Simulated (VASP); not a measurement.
The system is Be2Ag.

```
Be Ag
1.0
     0.00000    3.14350    3.14350
     3.14350    0.00000    3.14350
     3.14350    3.14350    0.00000
Be Ag
4 2
Direct
  0.12500 0.12500 0.12500
  0.62500 0.12500 0.12500
  0.12500 0.12500 0.62500
  0.12500 0.62500 0.12500
  0.50000 0.50000 0.50000
  0.75000 0.75000 0.75000
```

| Item | Value |
| --- | --- |
| Program | VASP 6.6.1 |
| Task | relaxation of cell and atoms |
| Functional | PBE |
| Potentials or basis | VASP PAW PBE potentials, release 64 (Be, Ag) |
| Cutoff | 600 eV |
| k mesh | 6 × 6 × 6 |
| Occupations | gaussian, width 0.1 eV |
| Spin | no spin polarisation |

At the start: pressure 7.9 GPa; volume 10.35 Å³/atom.

Where does the relaxation end?

Over 3 steps the energy falls by 13.9 meV/atom and the volume is 10.94 Å³/atom (+5.7 %); space group Fd-3m (No. 227, to 0.05 Å).

Step by step:
```tsv
step	energy change (eV)	largest force (eV/Å)	pressure (GPa)	volume (Å³)
1	0.0000	0.0000	7.94	62.13
2	-0.0750	0.0000	-2.20	66.86
3	-0.0834	0.0000	0.03	65.65
```

Final structure:
```
CELL_PARAMETERS angstrom
0.00000 3.20192 3.20192
3.20192 0.00000 3.20192
3.20192 3.20192 0.00000
ATOMIC_POSITIONS crystal
Be 0.12500 0.12500 0.12500
Be 0.62500 0.12500 0.12500
Be 0.12500 0.12500 0.62500
Be 0.12500 0.62500 0.12500
Ag 0.50000 0.50000 0.50000
Ag 0.75000 0.75000 0.75000
```

The PBE cell relaxation behind this (6 atoms in its input) took 27 s of wall time on one MPI rank of Intel Xeon 6975P-C (Granite Rapids). Command: `mpirun -np 1 vasp_std > vasp.out`. The host was shared, so the time is rough.
